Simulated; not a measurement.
**Cu under changes of volume**

One of the cells (11.994 Å³/atom); the others are scaled copies at fixed shape and fractional positions:

```
CELL_PARAMETERS angstrom
1.21846 -3.97638 0.00000
1.21846 3.97638 0.00000
0.00000 0.00000 2.47550
ATOMIC_POSITIONS crystal
Cu 0.86613 0.13387 0.75000
Cu 0.13387 0.86613 0.25000
```

This isn't the form of Cu at room conditions, which is fcc.

```yaml
Program: an electronic-structure code
Functional: r2SCAN
Potentials_or_basis: all-electron LAPW, scalar-relativistic
Cutoff: 329 eV (chosen from the basis error)
Basis_error_allowed: 0.001 eV/atom
k_mesh: 11 × 11 × 11
Occupations: fermi-dirac, width 0.05 eV
Spin: no spin polarisation
```

```csv
volume (Å³/atom),energy over the lowest point (meV/atom),pressure (GPa),largest force (eV/Å)
11.274,23.03,10.8,0.095
11.514,9.93,6.8,0.062
11.754,2.48,3.3,0.033
11.994,0.00,0.2,0.006
12.234,1.93,-2.6,0.019
12.474,7.78,-5.1,0.042
12.714,?,?,?
```

Task: What does the run at 12.714 Å³/atom give?

Result: Energy over the lowest point 17.10 meV/atom; pressure -7.3 GPa; largest force 0.063 eV/Å.

Worked out: A Birch-Murnaghan fit of order 3 (a polynomial in V^(-2/3)) to the other rows has its minimum at 12.00 Å³/atom with B0 = V·E''(V) = 146 GPa and B' = 5.1 at fixed shape and positions, which overstates the stiffness. It gives 17.08 meV/atom at 12.714 Å³/atom, against the run's 17.10, and -dE/dV = -7.3 GPa, against -7.3.

Energies are extrapolated to zero smearing.

Run times: 7 timed runs behind this (r2SCAN single point; inputs of 2 atoms) needed 80 s to 1.7 min of wall time each (median 96 s), on one thread of Intel Xeon at 2.5 GHz (Skylake/Cascade Lake). Launch command: `dft run input.yaml --threads 1 --pin off --max-ram 3072MiB --backend cpu --events-out ev --progress --plain --runs-dir out`. The hosts were shared, so the times are rough. The program was a development build.
